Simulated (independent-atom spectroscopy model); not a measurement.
BaMnF₄: ion backscattering

Material: BaMnF₄, density 4.661 g/cm³ (from a cell in the Crystallography Open Database). Simulated ion backscattering from a thin film (Rutherford cross sections with L'Ecuyer screening, mean atomic weights, no energy loss or resonances); ideal resolution, and atoms about as light as the ion give no peak.

Input settings:

```yaml
task: "rbs"
elements: ["Ba", "Mn", "F"]
counts: [1, 1, 4]
density: 4.661   # g/cm^3
ion: "He"
ion_energy: 2.0   # MeV
scattering_angle: 170   # deg
```

Conditions: 2 MeV ⁴He ions, scattering angle 170°.

| energy (keV) | assignment | relative intensity | kinematic factor | cross section (b/sr) |
| --- | --- | --- | --- | --- |
| 856 | F | 9.6 | 0.4278 | 0.0974 |
| 1497 | Mn | 19.9 | 0.7485 | 0.811 |
| 1781 | Ba | 100.0 | 0.8907 | 4.08 |

**Question.** How do the shares of the listed intensity compare with the atomic fractions?

**Answer.** Ba: 77.2 % of the intensity, 16.7 % of the atoms; Mn: 15.4 % of the intensity, 16.7 % of the atoms; F: 7.4 % of the intensity, 66.7 % of the atoms. The Rutherford cross section grows roughly as Z².
